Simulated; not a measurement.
A plane-wave DFT run (scalar-relativistic PAW potentials unless the input names others): input and command.

```yaml
crystal:
  lattice:
    - [1.5959972096, 0.9214494186, 5.1424557393]
    - [-1.5959972096, 0.9214494186, 5.1424557393]
    - [0.0, -1.8428988372, 5.1424557393]
  atoms:
    - { symbol: Na, position: [0.5, 0.5, 0.5] }
    - { symbol: Sc, position: [0.0, 0.0, 0.0] }
    - { symbol: O, position: [0.256784704, 0.256784704, 0.256784704] }
    - { symbol: O, position: [0.743215296, 0.743215296, 0.743215296] }
basis:
  ecutwfc: 420
kpoints:
  mp_grid: { grid: [1, 1, 1] }
hamiltonian:
  xc: pbe
scf:
  occupations: { method: gaussian, width: 0.02 }
  max_iter: 50
output:
  forces: true
  eigenvalues: true
  stress: true
```

```bash
dft run input.yaml --threads 1 --pin off --max-ram 1331MiB --backend cpu --events-out ev --progress --plain --runs-dir out
```

Abridged log:
```
Pseudopotentials: kind: paw
Pseudopotential: Na, paw, valence charge 9, recommended cutoff 420 eV (normal)
Pseudopotential: Sc, paw, valence charge 11, recommended cutoff 420 eV (normal)
Pseudopotential: O, paw, valence charge 6, recommended cutoff 420 eV (normal)
Functional definition: PBE
Crystal: 4 atoms, lattice volume = 45.376 Å³
Basis set: ecut = 420 eV, 905 PW (Γ), FFT grids on a1−a3, a2−a3, a3, exchange–correlation on 48×48×80 points (8 copies of the dense FFT grid, shifted against one another)
Bands: 20, of which v1, the nominal top of the filled ones, is band 16 counted from 1 (15 counted from 0)
Symmetry: 12 space group operations
Space group: R-3m (ITA 166), of the structure as read, at distance tolerance 3.6e-5 Å
k-points: 1
Initial density: superposition of atomic densities (neutral atoms: chi_scale 0, normalization atom), corrected by the library's trained network
Initial wavefunctions: pseudopotential atomic-orbital guess
Functional: x = pbe(κ = 0.804, μ = 0.21951497), c = pbe(β = 0.06672455)
SCF iter   1: F=—  HF=-4758.532516 eV  |F-HF|=—  |Δ(HF+E_count)|=         —  Δρ=5.60e-2  dr2=1.29e0  ethr=1.77e-3  ⟨swp⟩=6.0  Hψ=91  notcnv=0
SCF iter   2: F=—  HF=-4758.290204 eV  |F-HF|=—  |Δ(HF+E_count)|=   2.42e-1  Δρ=3.47e-2  dr2=4.25e-1  ethr=1.77e-3  ⟨swp⟩=2.0  Hψ=40  notcnv=0
SCF iter   3: F=—  HF=-4758.243636 eV  |F-HF|=—  |Δ(HF+E_count)|=   4.66e-2  Δρ=1.10e-2  dr2=3.61e-2  ethr=1.33e-3  ⟨swp⟩=2.0  Hψ=31  notcnv=0
SCF iter   4: F=—  HF=-4758.258593 eV  |F-HF|=—  |Δ(HF+E_count)|=   1.50e-2  Δρ=4.23e-3  dr2=5.20e-3  ethr=1.13e-4  ⟨swp⟩=2.0  Hψ=29  notcnv=0
SCF iter   5: F=—  HF=-4758.260909 eV  |F-HF|=—  |Δ(HF+E_count)|=   2.32e-3  Δρ=4.50e-4  dr2=6.34e-5  ethr=1.62e-5  ⟨swp⟩=3.0  Hψ=38  notcnv=0
SCF iter   6: F=—  HF=-4758.260909 eV  |F-HF|=—  |Δ(HF+E_count)|=   8.25e-7  Δρ=6.79e-5  dr2=6.62e-7  ethr=1.98e-7  ⟨swp⟩=3.0  Hψ=37  notcnv=0
SCF iter   7: F=-4758.260911 eV  HF=-4758.260911 eV  |F-HF|=1.54e-8  |Δ(HF+E_count)|=   1.20e-6  Δρ=1.17e-5  dr2=2.47e-8  ethr=3.13e-10  ⟨swp⟩=5.0  Hψ=91  notcnv=0
SCF 1 converged in 7 iterations: F = -4758.260911 eV  dr2 = 2.47e-8
SCF converged after 7 iterations
Free energy (F): -4758.260911 eV
Harris-Foulkes:  -4758.260911 eV  (|F-HF|=1.54e-8)
Internal energy: -4758.260911 eV  (E = F + TS)
E sigma→0 (E₀):  -4758.260911 eV
Fermi energy:    10.594109 eV
--- Forces (eV/Å), atoms counted from 1 ---
  atom   1  Na     0.00000000     0.00000000     0.00000000
  atom   2  Sc     0.00000000     0.00000000     0.00000000
  atom   3  O      0.00000000     0.00000000     5.89874089
  atom   4  O      0.00000000     0.00000000    -5.89874089
--- Stress (GPa, compression-positive) ---
       31.027071       0.000000       0.000000
        0.000000      31.027071       0.000000
        0.000000       0.000000     -25.381163
  P = ⅓ Tr σ = 12.2243 GPa (122.243 kbar)
```

**Question.** Find the fault.

**Answer.** The fault is one k-point for a small cell (kpoints.mp_grid.grid: [9, 9, 9] → [1, 1, 1], the first being the value of the sound run). Setting it back cures it. The run converged all the same, with an energy at zero smearing 1.2 eV/atom above the reference's, pressure 12.22 GPa, largest force 5.899 eV/Å, gap on the mesh 4.22 eV, so convergence alone doesn't show that an input is right. A reference run from the same start on usual settings converged with pressure 0.29 GPa, largest force 1.702 eV/Å, gap on the mesh 3.58 eV.

Time and hardware: of two timed runs behind this (inputs of 4 atoms), the shorter took 1.5 s of wall time and the longer 10 s, on one thread (processor not recorded). Among them: PBE single point, 10 s. The program was a development build.
